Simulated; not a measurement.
**What DFT gives for YCI**

```xyz
6
Lattice="0.0000 3.8517 0.0000 3.5737 -1.9258 0.0000 0.5393 0.0000 -10.3594" Properties=species:S:1:pos:R:3 pbc="T T T"
Y     1.5166    0.0000   -8.9505
Y     2.5964    1.9258   -1.4089
C     3.5509    0.0000  -10.0424
C     0.5621    1.9258   -0.3170
I     1.3993    0.0000   -3.4435
I     2.7137    1.9258   -6.9159
```

Method: r2SCAN, spin-orbit coupling; PAW, plane waves to 500 eV, 5×5×2 Γ-centred mesh, gaussian occupations (width 0.1188 eV), atoms fixed.

The state carries no moments; the state need not be the lowest.

Problem. What does the stress say?

Solution. The pressure is 3.8 GPa (compression positive), so with the atoms held at these fractions the cell would first expand; the forces are large, so a full relaxation may end otherwise. The principal stresses 2.1, 2.3, 6.8 GPa differ, so its shape would change too.

Problem. Which atom feels the largest force, and which way?

Solution. The largest is on C4 (and as large on other atoms): 1.47 eV/Å, components (1.20, 0.00, -0.86). It makes 174° with the line to a nearest neighbour, C3 at 1.29 Å, pointing away from it.

Problem. Metal or insulator?

Solution. It is a metal, with about 0.75 states/eV a cell as the mean within 0.25 eV of the Fermi level, mostly Y d (60 %) and C p (31 %).

Origin: a database entry at a rescaled volume. Caveats: the k mesh is coarse if the cell is a metal.

Cost: the run behind this (6 atoms in its input) needed 3.8 min on 2 threads (processor not recorded). The program was a development build.
